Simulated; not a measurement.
## TiAs: band structure with r2SCAN

Crystal: TiAs.

```
As Ti
1.0
     3.68019    0.00000    0.00000
    -1.84009    3.18714    0.00000
     0.00000    0.00000    6.02367
As Ti
2 2
Direct
  0.33333 0.66667 0.25000
  0.66667 0.33333 0.75000
  0.00000 0.00000 0.00000
  0.00000 0.00000 0.50000
```

The cell is a database's computed one.

* Program: an electronic-structure code
* Task: band structure
* Functional: r2SCAN
* Potentials or basis: all-electron LAPW, scalar-relativistic
* Cutoff: 244 eV (chosen from the basis error)
* Basis error allowed: 0.002 eV/atom
* k mesh: 8 × 8 × 5
* Occupations: fermi-dirac, width 0.05 eV
* Spin: no spin polarisation

The pressure is -0.2 GPa and the band gap along the path is none (metal or under the smearing width).

Stress tensor (GPa, compression positive):
```
-0.36  0.00  0.00
 0.00 -0.36  0.00
 0.00  0.00  0.19
```

Levels at the corners of the path, in eV from the Fermi level:
```tsv
point	band 33	band 34	band 35	band 36	band 37	band 38
Γ	-0.20	-0.20	-0.13	-0.13	0.55	0.59
M	-3.22	-1.76	-1.64	0.62	0.97	1.11
K	-3.48	-2.70	0.22	0.89	0.89	1.06
Γ	-0.20	-0.20	-0.13	-0.13	0.55	0.59
A	-2.28	-2.28	0.42	0.42	0.42	0.42
L	-2.63	-2.63	-0.35	-0.35	1.25	1.25
H	-3.01	-3.01	0.30	0.30	0.92	0.92
A	-2.28	-2.28	0.42	0.42	0.42	0.42
```

Run time: 43 s on 2 threads of AMD EPYC 7R43 64-Core Processor (Zen 3), with other jobs on the host, peak memory 0.52 GiB.
